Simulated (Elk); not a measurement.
Write the native input for Elk 11.2.3 (patched build) that does the following.

```yaml
Task: single point
Functional: PBE
Potentials_or_basis: APW+lo
rgkmax: 8
k_mesh: 11 × 11 × 6
Occupations: fermi-dirac, width 0.05 eV
Spin: no spin polarisation
Local_orbitals_added_to_the_species_files: "[\"Al d\"]"
tasks: "[0]"
Muffin-tin_radii: Al 2.2, Ti 2.4 bohr
gmaxvr: 14
lmaxapw: 10
lmaxo: 10
nrmtscf: 1.5
nempty: 8
epspot: 1e-06
epsengy: 1e-05
maxscl: 120
tforce: yes
```

Crystal: TiAl.

```
CELL_PARAMETERS angstrom
2.86726 0.00000 0.00000
-1.43363 2.48312 0.00000
0.00000 0.00000 4.67808
ATOMIC_POSITIONS crystal
Ti 0.00000 0.00000 0.00000
Al 0.33333 0.66667 0.50000
```

The cell comes from a database or a generator and needn't be the stable form of this composition.

These files were run (other wordings do the same):

elk.in

```
tasks
  0

xctype
  20

rgkmax
  8.0

gmaxvr
  14.0

lmaxapw
  10

lmaxo
  10

nrmtscf
  1.5

nempty
  8

epspot
  1e-06

epsengy
  1e-05

maxscl
  120

stype
  3

swidth
  0.001837466

tforce
  .true.

sppath
  './'

avec
  5.41834034729 0.00000000000 0.00000000000
  -2.70917017355 4.69242038704 0.00000000000
  0.00000000000 0.00000000000 8.84029565827

atoms
  2
  'Ti.in'
  1
  0.0000000000 0.0000000000 0.0000000000   0.000 0.000 0.000
  'Al.in'
  1
  0.3333333333 0.6666666667 0.5000000000   0.000 0.000 0.000

ngridk
  11 11 6
```

Ti.in

```
 'Ti'                                       : spsymb
 'titanium'                                 : spname
  -22.0000                                  : spzn
   87256.20317                              : spmass
  0.426401E-06    2.4000    49.1981    500    : rminsp, rmt, rmaxsp, nrmt
   9                                        : nstsp
   1   0   1   2.00000  T                   : nsp, lsp, ksp, occsp, spcore
   2   0   1   2.00000  T
   2   1   1   2.00000  T
   2   1   2   4.00000  T
   3   0   1   2.00000  F
   3   1   1   2.00000  F
   3   1   2   4.00000  F
   3   2   2   2.00000  F
   4   0   1   2.00000  F
   1                                        : apword
    0.1500   0  F                           : apwe0, apwdm, apwve
   0                                        : nlx
   5                                        : nlorb
   0   2                                    : lorbl, lorbord
    0.1500   0  F                           : lorbe0, lorbdm, lorbve
    0.1500   1  F
   1   2                                    : lorbl, lorbord
    0.1500   0  F                           : lorbe0, lorbdm, lorbve
    0.1500   1  F
   2   2                                    : lorbl, lorbord
    0.1500   0  F                           : lorbe0, lorbdm, lorbve
    0.1500   1  F
   0   2                                    : lorbl, lorbord
    0.1500   0  F                           : lorbe0, lorbdm, lorbve
   -2.2872   0  T
   1   2                                    : lorbl, lorbord
    0.1500   0  F                           : lorbe0, lorbdm, lorbve
   -1.4164   0  T
```

Al.in

```
 'Al'                                       : spsymb
 'aluminium'                                : spname
  -13.0000                                  : spzn
   49184.33496                              : spmass
  0.554700E-06    2.2000    55.3437    400    : rminsp, rmt, rmaxsp, nrmt
   6                                        : nstsp
   1   0   1   2.00000  T                   : nsp, lsp, ksp, occsp, spcore
   2   0   1   2.00000  T
   2   1   1   2.00000  F
   2   1   2   4.00000  F
   3   0   1   2.00000  F
   3   1   1   1.00000  F
   1                                        : apword
    0.1500   0  F                           : apwe0, apwdm, apwve
   0                                        : nlx
  4    : nlorb
   0   2                                    : lorbl, lorbord
    0.1500   0  F                           : lorbe0, lorbdm, lorbve
    0.1500   1  F
   1   2                                    : lorbl, lorbord
    0.1500   0  F                           : lorbe0, lorbdm, lorbve
    0.1500   1  F
   1   2                                    : lorbl, lorbord
    0.1500   0  F                           : lorbe0, lorbdm, lorbve
   -2.5562   0  T
   2   2
    0.3000   0  F
    0.3000   1  F
```

Potentials or basis: APW+lo.

Launch:

```bash
$ OMP_NUM_THREADS=2 elk
```

Results of the run:

```json
{
 "Band gap on the k mesh": "none (metal or under the smearing width)",
 "Density of states at the Fermi level": "2.93 states/eV per cell"
}
```

Caveat: some core charge leaks from the spheres.

Run time: 40 s on 2 threads of Arm Neoverse V2 (shared host), peak memory 0.11 GiB.
